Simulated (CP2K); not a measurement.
# LiO in CP2K: convergence with k mesh

LiO:

```
CELL_PARAMETERS angstrom
2.53812 0.00000 0.00000
0.00000 2.53812 0.00000
0.00000 0.00000 2.53812
ATOMIC_POSITIONS crystal
O 0.02673 0.97889 0.97601
Li 0.46491 0.48406 0.49036
```

The cell comes from a database or a generator and needn't be the stable form of this composition.

The cell isn't the ideal one: atoms moved at random, drawn with an rms of 0.1 Å.

* Program: CP2K 2026.2
* Task: single point
* Functional: BLYP
* Potentials or basis: all electrons (GAPW); pob-DZVP-rev2 basis
* Density cutoff: 6803 eV
* k mesh: 3 × 3 × 3
* Occupations: fermi-dirac, width 0.05 eV
* Spin: no spin polarisation

These are the settings of the first run; the series varies k mesh, with any setting tied to it.

Hardware: 1 thread of Arm Neoverse V1, on a shared host.

```csv
k mesh,"energy less the tightest run, at zero smearing (meV/atom)",pressure (GPa),largest force (eV/Å),SCF cycles,CPU time (s),peak memory (GiB)
3 × 3 × 3,-87.11,-2.96,0.201,18,4.3,0.18
4 × 4 × 4,-80.17,-2.83,0.205,17,4.7,0.18
5 × 5 × 5,-52.94,-2.09,0.198,15,5,0.18
6 × 6 × 6,-18.25,-1.15,0.193,15,6,0.18
7 × 7 × 7,0.83,-0.69,0.198,17,8.3,0.18
9 × 9 × 9,3.60,-0.65,0.202,17,14,0.19
10 × 10 × 10,1.61,-0.70,0.202,17,17,0.2
13 × 13 × 13,0.00,-0.76,0.200,17,33,0.22
```

Against the tightest run, the pressure stays within 0.1 GPa from 10 × 10 × 10 on; the largest force stays within 0.005 eV/Å from 7 × 7 × 7 on. Not settled before the last step: the energy (to 1 meV/atom). Meshes of other sizes hit other points, so gaps and Fermi surfaces needn't settle smoothly. The tightest run that finished is the yardstick and may itself not be fully converged.

Caveat, for the tightest run too: the basis of atomic orbitals isn't converged, which shifts pressures, moduli and gaps; an odd number of electrons without spin polarisation forces a metal; a magnetic or distorted state may lie lower.
